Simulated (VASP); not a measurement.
# GeS (Cmcm) in VASP: further runs

One crystal, GeS, is run at these levels: PBE+D3(BJ); tasks: single point.

Program: VASP 6.6.1. These are calculated values, not measurements. Logs are shortened: lines on timing, memory, paths and dates and some standing lists are left out, and cuts for length are marked.

**1. The structure**

It takes space group Cmcm (No. 63, orthorhombic). Conventional cell: a = 3.868 Å, b = 11.058 Å, c = 3.862 Å, α = 90.00°, β = 90.00°, γ = 90.00°. Ge (site symmetry m2m) is surrounded by 1 S at 2.35 Å. S (site symmetry m2m) has 1 Ge at 2.35 Å as nearest neighbours.

Measurements of this composition are mostly on another form, of space group No. 62.

**2. Single point, PBE+D3(BJ)**

File INCAR:

```
SYSTEM = GeS
ALGO = Fast ; EDIFF = 1E-6
ENCUT = 520 ; GGA = PE
ISIF = 2 ; ISMEAR = 0
IVDW = 12 ; LASPH = .True.
LCHARG = .False. ; LREAL = .False.
LWAVE = .False. ; NBANDS = 28
NELM = 100 ; PREC = Accurate
SIGMA = 0.1
```

File KPOINTS:

```
k-points
0
Gamma
  6 6 6
  0 0 0
```

File POSCAR:

```
GeS
1.0
    1.9341189539     -5.5289978241      0.0000000000
    1.9341189539      5.5289978241      0.0000000000
    0.0000000000      0.0000000000      3.8617507100
Ge S
2 2
Direct
    0.8616998500      0.1383001500      0.2500000000
    0.1383001500      0.8616998500      0.7500000000
    0.6490967200      0.3509032800      0.2500000000
    0.3509032800      0.6490967200      0.7500000000
```

Potentials or basis: VASP PAW PBE potentials, release 64 (Ge_d, S).

On the command line:

```console
$ cat potpaw_PBE.64/Ge_d/POTCAR potpaw_PBE.64/S/POTCAR > POTCAR
$ mpirun -np 1 vasp_std > vasp.out
```

OUTCAR:

```text
SYSTEM = GeS
   EDIFF = 1E-6
   ENCUT = 520
   GGA = PE
   ISIF = 2
   ISMEAR = 0
   IVDW = 12
   LASPH = .True.
   LREAL = .False.
   NELM = 100
   PREC = Accurate
 IVDW          = 12

 ion  position               nearest neighbor table
   1  0.862  0.138  0.250-   3 2.35   4 2.74   4 2.74   4 2.74   4 2.74
   2  0.138  0.862  0.750-   4 2.35   3 2.74   3 2.74   3 2.74   3 2.74
   3  0.649  0.351  0.250-   1 2.35   2 2.74   2 2.74   2 2.74   2 2.74
   4  0.351  0.649  0.750-   2 2.35   1 2.74   1 2.74   1 2.74   1 2.74

  LATTYP: Found a base centered orthorhombic cell.
 ALAT       =     3.8682379078
 B/A-ratio  =     2.8586648267
 C/A-ratio  =     0.9983229579

  Lattice vectors:

 A1 = (   1.9341189539,  -5.5289978241,   0.0000000000)
 A2 = (   1.9341189539,   5.5289978241,   0.0000000000)
 A3 = (   0.0000000000,   0.0000000000,   3.8617507100)

Analysis of symmetry for initial positions (statically):
=====================================================================
 Subroutine PRICEL returns:
 Original cell was already a primitive cell.

 Routine SETGRP: Setting up the symmetry group for a
 base centered orthorhombic supercell.

 Subroutine GETGRP returns: Found  8 space group operations
 (whereof  4 operations were pure point group operations)
 out of a pool of  8 trial point group operations.

The static configuration has the point symmetry C_2h.
 The point group associated with its full space group is D_2h.

Analysis of symmetry for dynamics (positions and initial velocities):
=====================================================================
 Subroutine PRICEL returns:
 Original cell was already a primitive cell.

 Routine SETGRP: Setting up the symmetry group for a
 base centered orthorhombic supercell.

 Subroutine GETGRP returns: Found  8 space group operations
 (whereof  4 operations were pure point group operations)
 out of a pool of  8 trial point group operations.

The dynamic configuration has the point symmetry C_2h.
 The point group associated with its full space group is D_2h.

 Subroutine INISYM returns: Found  8 space group operations
 (whereof  4 operations are pure point group operations),
 and found     1 'primitive' translations

----------------------------------------------------------------------------------------

                                     Primitive cell

  volume of cell :      82.5931

  direct lattice vectors                    reciprocal lattice vectors
     1.934118954 -5.528997824  0.000000000     0.258515640 -0.090432302  0.000000000
     1.934118954  5.528997824  0.000000000     0.258515640  0.090432302  0.000000000
     0.000000000  0.000000000  3.861750710     0.000000000  0.000000000  0.258949910

  length of vectors
     5.857527897  5.857527897  3.861750710     0.273876501  0.273876501  0.258949910

  position of ions in fractional coordinates (direct lattice)
     0.861699850  0.138300150  0.250000000
     0.138300150  0.861699850  0.750000000
     0.649096720  0.350903280  0.250000000
     0.350903280  0.649096720  0.750000000

  ion indices of the primitive-cell ions
   primitive index   ion index
                 1           1
                 2           2
                 3           3
                 4           4

----------------------------------------------------------------------------------------

 KPOINTS: k-points

Automatic generation of k-mesh.
 Grid dimensions read from file:
 generate k-points for:    6    6    6

 Generating k-lattice:

  Cartesian coordinates                     Fractional coordinates (reciprocal lattice)
     0.043085940 -0.015072050  0.000000000     0.166666667 -0.000000000  0.000000000
     0.043085940  0.015072050  0.000000000    -0.000000000  0.166666667  0.000000000
     0.000000000  0.000000000  0.043158318     0.000000000  0.000000000  0.166666667

  Length of vectors
     0.045646083  0.045646083  0.043158318

  Shift w.r.t. Gamma in fractional coordinates (k-lattice)
     0.000000000  0.000000000  0.000000000

 Subroutine IBZKPT returns following result:
 ===========================================

 Found     52 irreducible k-points:

 Following reciprocal coordinates:
            Coordinates               Weight
  0.000000  0.000000  0.000000      1.000000
  0.166667 -0.000000  0.000000      4.000000
  0.333333 -0.000000  0.000000      4.000000
  0.500000 -0.000000  0.000000      2.000000
  0.166667  0.166667  0.000000      2.000000
  0.333333  0.166667  0.000000      4.000000
[... 16 lines left out ...]
  0.333333  0.333333  0.166667      4.000000
  0.500000  0.333333  0.166667      8.000000
 [... further k-points ...]
   k-points           NKPTS =     52   k-points in BZ     NKDIM =     52   number of bands    NBANDS=     28
   number of dos      NEDOS =    301   number of ions     NIONS =      4
   total plane-waves  NPLWV =  69120
   dimension x,y,z NGX =    48 NGY =   48 NGZ =   30
   dimension x,y,z NGXF=    96 NGYF=   96 NGZF=   60
   ions per type =               2   2
   NGX,Y,Z   is equivalent  to a cutoff of  13.62, 13.62, 12.91 a.u.
   NGXF,Y,Z  is equivalent  to a cutoff of  27.25, 27.25, 25.83 a.u.
 SYSTEM =  GeS
   PREC   = accura    normal or accurate (medium, high low for compatibility)
   ISTART =      0    job   : 0-new  1-cont  2-samecut
   ICHARG =      2    charge: 1-file 2-atom 10-const
   ISPIN  =      1    spin polarized calculation?
   LNONCOLLINEAR =      F non collinear calculations
   LSORBIT =      F    spin-orbit coupling
   LASPH  =      T    aspherical Exc in radial PAW
   ENCUT  =  520.0 eV  38.22 Ry    6.18 a.u.  10.89 10.89  7.18*2*pi/ulx,y,z
   NELM   =    100;   NELMIN=  2; NELMDL= -5     # of ELM steps
   EDIFF  = 0.1E-05   stopping-criterion for ELM
   LREAL  =      F    real-space projection
   EDIFFG = 0.1E-04   stopping-criterion for IOM
   NSW    =      0    number of steps for IOM
   IBRION =     -1    ionic relax: 0-MD 1-quasi-New 2-CG
   NFREE  =      0    steps in history (QN), initial steepest desc. (CG)
   ISIF   =      2    stress and relaxation
   ISYM   =      2    0-nonsym 1-usesym 2-fastsym
   POTIM  = 0.5000    time-step for ionic-motion
   TEBEG  =    0.0;   TEEND  =   0.0 temperature during run
   PSTRESS=    0.0 pullay stress
   NELECT =      40.0000    total number of electrons
   NUPDOWN=      -1.0000    fix difference up-down
   EMIN   =  10.00;   EMAX   =-10.00  energy-range for DOS
   EFERMI =   0.00;   METHOD = LEGACY
   ISMEAR =     0;   SIGMA  =   0.10  broadening in eV -4-tet -1-fermi 0-gaus
   EFERMI_NEDOS =   21; number of points for ismear=-14 and -15
   IALGO  =     68    algorithm
   IMIX   =      4    mixing-type and parameters
     AMIX     =   0.40;   BMIX     =  1.00
     AMIX_MAG =   1.60;   BMIX_MAG =  1.00
  volume/ion in A,a.u.               =      20.65       139.34
  Fermi-wavevector in a.u.,A,eV,Ry     =   1.285623  2.429475 22.488061  1.652826
  Thomas-Fermi vector in A             =   2.417746
   LORBIT       =      0    0 simple, 1 ext, 2 COOP (PROOUT), +10 PAW based schemes
   GGA     = PE    functional components
   LHFCALC =     F    Hartree Fock is set to
   AEXX    =    0.0000 exact exchange contribution
   IVDW    =    12    specifies the selected vdW correction
   LEPSILON=     F    determine dielectric tensor
   LRPA    =     F    only Hartree local field effects (RPA)
 non-spin polarized calculation
 RMM-DIIS sequential band-by-band and
 Gauss-broadening in eV      SIGMA  =   0.10
  energy-cutoff  :      520.00
  volume of cell :       82.59
 maximum number of plane-waves:      2253
 NGX is ok and might be reduce to    48
   NGX = 21   NGY = 21   NGZ = 15

 number of electron      39.9999996 magnetization

 Free energy of the ion-electron system (eV)
  ---------------------------------------------------
  ext. energy  EPLUGINS =         0.00000000
  ---------------------------------------------------
  free energy    TOTEN  =       -18.13179167 eV

  energy without entropy =      -18.13179027  energy(sigma->0) =      -18.13179097

 E-fermi :   5.3656     XC(G=0): -10.0916

 val. band max:        5.1087949239   @ k =   0.5000   0.5000   0.3333
 cond. band min:       5.6094132071   @ k =   0.5000   0.5000   0.0000
 fundamental gap:      0.5006182832
 Fermi energy:         5.3655714903

 k-point     1 :       0.0000    0.0000    0.0000
  band No.  band energies     occupation
      1     -19.5585      2.00000
      2     -19.5550      2.00000
      3     -19.5547      2.00000
      4     -19.5507      2.00000
      5     -19.5039      2.00000
      6     -19.4981      2.00000
[... 20 lines left out ...]
     27      11.0691      0.00000
     28      11.9276      0.00000

 k-point     2 :       0.1667   -0.0000    0.0000
  band No.  band energies     occupation
      1     -19.5570      2.00000
      2     -19.5554      2.00000
      3     -19.5538      2.00000
      4     -19.5520      2.00000
      5     -19.5022      2.00000
      6     -19.4970      2.00000
[... 20 lines left out ...]
     27      10.8988      0.00000
     28      12.3192      0.00000

 k-point     3 :       0.3333   -0.0000    0.0000
  band No.  band energies     occupation
      1     -19.5566      2.00000
      2     -19.5546      2.00000
      3     -19.5538      2.00000
      4     -19.5519      2.00000
      5     -19.4985      2.00000
      6     -19.4945      2.00000
[... 20 lines left out ...]
     27      12.4818      0.00000
     28      13.4267      0.00000

 k-point     4 :       0.5000   -0.0000    0.0000
  band No.  band energies     occupation
      1     -19.5571      2.00000
      2     -19.5562      2.00000
      3     -19.5516      2.00000
      4     -19.5516      2.00000
      5     -19.4955      2.00000
      6     -19.4951      2.00000
[... 578 lines left out ...]
     27      10.7631      0.00000
     28      12.3992      0.00000

 k-point    23 :       0.3333    0.3333    0.1667
  band No.  band energies     occupation
      1     -19.5586      2.00000
      2     -19.5559      2.00000
      3     -19.5522      2.00000
      4     -19.5505      2.00000
      5     -19.4982      2.00000
      6     -19.4954      2.00000
[... 20 lines left out ...]
     27      11.9000      0.00000
     28      13.1962      0.00000

 k-point    24 :       0.5000    0.3333    0.1667
  band No.  band energies     occupation
      1     -19.5569      2.00000
      2     -19.5556      2.00000
      3     -19.5528      2.00000
      4     -19.5524      2.00000
      5     -19.5019      2.00000
      6     -19.4954      2.00000
[... 20 lines left out ...]
     27      12.0071      0.00000
     28      12.2388      0.00000

 [... further k-points ...]

------------------------ aborting loop because EDIFF is reached ----------------------------------------

 Edisp (eV)   -1.24666

 E8    (eV) :    -0.5056

  FORCE on cell =-STRESS in cart. coord.  units (eV):
  Direction    XX          YY          ZZ          XY          YZ          ZX
  --------------------------------------------------------------------------------------
  -------------------------------------------------------------------------------------
  Total      -0.06308     0.12124    -0.02975     0.00000     0.00000     0.00000
  in kB      -1.22367     2.35181    -0.57704     0.00000     0.00000     0.00000
  external pressure =        0.18 kB  Pullay stress =        0.00 kB

 VOLUME and BASIS-vectors are now :
 -----------------------------------------------------------------------------
  energy-cutoff  :      520.00
  volume of cell :       82.59
      direct lattice vectors                 reciprocal lattice vectors
     1.934118954 -5.528997824  0.000000000     0.258515640 -0.090432302  0.000000000
     1.934118954  5.528997824  0.000000000     0.258515640  0.090432302  0.000000000
     0.000000000  0.000000000  3.861750710     0.000000000  0.000000000  0.258949910

 POSITION                                       TOTAL-FORCE (eV/Angst)
 -----------------------------------------------------------------------------------
      1.93412     -3.99968      0.96544         0.000000     -0.220472      0.000000
      1.93412      3.99968      2.89631         0.000000      0.220472      0.000000
      1.93412     -1.64871      0.96544         0.000000      0.250635     -0.000000
      1.93412      1.64871      2.89631         0.000000     -0.250635     -0.000000
 -----------------------------------------------------------------------------------
    total drift:                                0.000000     -0.000000     -0.000000

  FREE ENERGIE OF THE ION-ELECTRON SYSTEM (eV)
  ---------------------------------------------------
  free  energy   TOTEN  =       -19.3784487569 eV

  energy  without entropy=      -19.3784473581  energy(sigma->0) =      -19.37844806
```

It took 65 s on 1 thread of Intel Xeon 6975P-C (Granite Rapids), shared host; peak memory 0.3 GiB.

What came out:

* Free energy: -19.3784 eV
* Pressure: 0.0 GPa
* Largest force: 0.251 eV/Å
* Band gap on the k mesh: 0.50 eV, indirect (least direct gap 1.06 eV)
* Dispersion energy per atom: -0.312 eV

Forces in eV/Å, atoms in the order of the input:
```
Ge   0.000 -0.220  0.000
Ge   0.000  0.220  0.000
S    0.000  0.251  0.000
S    0.000 -0.251  0.000
```

A k mesh can miss the band edges.

**3. Single point, PBE+D3(BJ)**

This run uses another cell than the first one, of 19.42 Å³/atom, 0.941 times its volume.

File INCAR:

```
SYSTEM = GeS
PREC = Accurate
ENCUT = 520
EDIFF = 1E-6
ISMEAR = 0
SIGMA = 0.02
LREAL = .FALSE.
LASPH = .TRUE.
NELM = 100
ALGO = Fast
ISIF = 2
LWAVE = .FALSE.
LCHARG = .FALSE.
GGA = PE
IVDW = 12
NBANDS = 28
```

File KPOINTS:

```
regular mesh
0
G
  10 10 10
  0 0 0
```

File POSCAR:

```
GeS
1.0
    1.9158954609     -5.3076323478      0.0000000000
    1.9158954609      5.3076323478      0.0000000000
    0.0000000000      0.0000000000      3.8199294906
Ge S
2 2
Direct
    0.8691170073      0.1308829927      0.2500000000
    0.1308829927      0.8691170073      0.7500000000
    0.6444952618      0.3555047382      0.2500000000
    0.3555047382      0.6444952618      0.7500000000
```

Potentials or basis: VASP PAW PBE potentials, release 64 (Ge_d, S).

On the command line:

```console
$ cat potpaw_PBE.64/Ge_d/POTCAR potpaw_PBE.64/S/POTCAR > POTCAR
$ mpirun -np 1 vasp_std > vasp.out
```

It took 8.7 min on 1 thread of Intel Xeon Platinum 8488C (Sapphire Rapids), shared host; peak memory 0.46 GiB.

Results (log left out):

- Free energy: -19.4135 eV
- Pressure: -0.1 GPa
- Largest force: 0.010 eV/Å
- Band gap on the k mesh: 0.34 eV, indirect (least direct gap 1.09 eV)
- Dispersion energy per atom: -0.330 eV

Forces on the atoms (eV/Å):
```
Ge   0.000  0.010  0.000
Ge   0.000 -0.010  0.000
S    0.000  0.001  0.000
S    0.000 -0.001  0.000
```

Stress tensor (GPa, compression positive):
```
-0.04  0.00  0.00
 0.00 -0.13  0.00
 0.00  0.00 -0.05
```

Levels at points of the mesh, in eV from the valence-band top:
```csv
k point,band 18,band 19,band 20,band 21,band 22,band 23
"(0.00, 0.00, 0.00)",-2.66,-1.94,-0.67,3.57,4.46,4.74
"(0.50, 0.00, 0.00)",-2.05,-0.76,-0.48,1.24,1.45,1.82
"(0.50, 0.50, 0.00)",-2.51,-2.00,-0.76,0.34,3.69,4.05
"(0.00, 0.00, 0.50)",-2.17,-0.47,-0.47,1.12,1.12,1.41
"(0.50, 0.00, 0.50)",-4.52,-2.11,-2.11,2.90,2.90,5.54
"(0.50, 0.50, 0.50)",-2.11,-0.95,-0.95,2.01,2.01,2.04
```

**4. Single point, PBE+D3(BJ)**

This run uses another cell than the first one, of 19.42 Å³/atom, 0.941 times its volume.

File INCAR:

```
  PREC = Accurate
  ENCUT = 520
  EDIFF = 1E-6
  ISMEAR = 0
  SIGMA = 0.02
  LREAL = F
  LASPH = T
  NELM = 100
  ALGO = Fast
  ISIF = 2
  LWAVE = F
  LCHARG = F
  GGA = PE
  IVDW = 12
  NBANDS = 28
```

File KPOINTS:

```
Automatic mesh
0
Gamma
  10 10 10
```

POSCAR is that of step 3.

On the command line:

```console
$ cat potpaw_PBE.64/Ge_d/POTCAR potpaw_PBE.64/S/POTCAR > POTCAR
$ mpirun -np 1 vasp_std > vasp.out
```

Wall time 5.4 min (1 thread of Intel Xeon Platinum 8488C (Sapphire Rapids), shared host); peak memory 0.46 GiB.

Results (log left out):

```yaml
Free_energy: -19.4135 eV
Pressure: -0.1 GPa
Largest_force: 0.010 eV/Å
Band_gap_on_the_k_mesh: 0.34 eV, indirect (least direct gap 1.09 eV)
Dispersion_energy_per_atom: -0.330 eV
```

Forces in eV/Å, atoms in the order of the input:
```
Ge   0.000  0.010  0.000
Ge   0.000 -0.010  0.000
S    0.000  0.001  0.000
S    0.000 -0.001  0.000
```

Stress tensor (GPa, compression positive):
```
-0.04  0.00  0.00
 0.00 -0.13  0.00
 0.00  0.00 -0.05
```

Levels at points of the mesh, in eV from the valence-band top:
```
           k point  band 17  band 18  band 19  band 20  band 21  band 22  band 23  band 24
(0.00, 0.00, 0.00)    -3.81    -2.66    -1.94    -0.67     3.57     4.46     4.74     5.10
(0.50, 0.00, 0.00)    -2.35    -2.05    -0.76    -0.48     1.24     1.45     1.82     2.15
(0.50, 0.50, 0.00)    -2.62    -2.51    -2.00    -0.76     0.34     3.69     4.05     4.77
(0.00, 0.00, 0.50)    -2.17    -2.17    -0.47    -0.47     1.12     1.12     1.41     1.41
(0.50, 0.00, 0.50)    -4.52    -4.52    -2.11    -2.11     2.90     2.90     5.54     5.54
(0.50, 0.50, 0.50)    -2.11    -2.11    -0.95    -0.95     2.01     2.01     2.04     2.04
```

A k mesh can miss the band edges.
